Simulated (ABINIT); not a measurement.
CuCl2:

```xyz
3
Lattice="4.5206 0.0000 0.0000 0.0000 4.5206 0.0000 0.0000 0.0000 4.3177" Properties=species:S:1:pos:R:3 pbc="T T T"
Cu    0.0000    0.0000    0.0000
Cl    0.0000    2.2603    0.0000
Cl    2.2603    0.0000    0.0000
```

Measurements of this composition are mostly on another form, of space group No. 12.

- Program: ABINIT 10.8.3 (patched build)
- Task: relaxation of cell and atoms
- Functional: LDA
- Potentials or basis: JTH PAW LDA v2.0
- Cutoff: 707 eV
- k mesh: 5 × 5 × 5
- Occupations: fermi-dirac, width 0.05 eV
- Spin: no spin polarisation

At the start: pressure -3.3 GPa; volume 29.41 Å³/atom.

Problem. Where does the relaxation end?

Solution. Over 18 steps the energy falls by 37.8 meV/atom and the volume is 23.57 Å³/atom (-19.8 %); space group P4/mmm (No. 123, to 0.05 Å).

The path:
```tsv
step	energy change (eV)	largest force (eV/Å)	pressure (GPa)	volume (Å³)
1	0.0000	0.0000	-3.25	88.24
2	-0.0226	0.0000	-2.82	87.36
3	-0.0763	0.0000	0.31	82.18
4	-0.0784	0.0000	-0.19	82.61
5	-0.0796	0.0000	-0.30	82.38
6	-0.0017	0.0000	-3.21	62.87
7	-0.1024	0.0000	-1.07	75.76
8	0.0299	0.0000	5.35	55.03
9	-0.1043	0.0000	-1.01	75.26
10	-0.1057	0.0000	-0.95	74.87
11	0.1305	0.0000	9.54	53.14
12	-0.1105	0.0000	-0.66	73.11
13	-0.1108	0.0000	-0.60	73.03
14	-0.0765	0.0000	3.32	65.18
15	-0.1123	0.0000	-0.32	72.35
16	-0.1126	0.0000	-0.33	71.99
17	-0.1134	0.0000	-0.04	70.92
18	-0.1134	0.0000	0.00	70.72
```

Final structure:
```
Cu Cl
1.0
     4.39523    0.00000    0.00000
     0.00000    4.39523    0.00000
     0.00000    0.00000    3.66097
Cu Cl
1 2
Direct
  0.00000 0.00000 0.00000
  0.00000 0.50000 0.00000
  0.50000 0.00000 0.00000
```

Caveat: the volume moved by over 15 %; an odd number of electrons without spin polarisation forces a metal; a magnetic or distorted state may lie lower; the run has no spin polarisation.

Timing: the LDA cell relaxation behind this (3 atoms in its input) needed 28 min of wall time on one thread of Arm Neoverse V1. Launch command: `abinit run.abi > log 2>&1`. The host was shared, so the time is rough.
